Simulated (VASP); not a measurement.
The system is ThAs.

```
Th As
1.0
     0.00000    2.98600    2.98600
     2.98600    0.00000    2.98600
     2.98600    2.98600    0.00000
Th As
1 1
Direct
  0.00000 0.00000 0.00000
  0.50000 0.50000 0.50000
```

Base run:

```yaml
Program: VASP 6.6.1
Functional: PBEsol
Potentials_or_basis: VASP PAW PBE potentials, release 64 (Th, As)
Cutoff: 520 eV
k_mesh: 8 × 8 × 8
Occupations: fermi-dirac, width 0.05 eV
Spin: no spin polarisation
```

Its results: pressure -1.2 GPa.

Problem. After a change of settings the same cell gave: pressure 2.3 GPa. Which change was it?
A. functional from PBEsol to r2SCAN
B. functional from PBEsol to LDA; potentials or basis from VASP PAW PBE potentials, release 64 (Th, As) to VASP PAW LDA potentials, release 64 (Th, As)
C. functional from PBEsol to revPBE
D. functional from PBEsol to SCAN

Solution. A.

Caveats: the PAW data sets were made with another functional, which shifts forces and pressure a little.

Runs at the PBE level aren't shown here.

Time and hardware: 11 timed runs behind this (inputs of 2 atoms) took 36 s to 2.6 min of wall time each (median 40 s), on one MPI rank of Intel Xeon 6975P-C (Granite Rapids). Among them: LDA band structure, 36 s; SCAN band structure, 2.6 min. This isn't a like-for-like benchmark. The hosts were shared, so the times are rough.
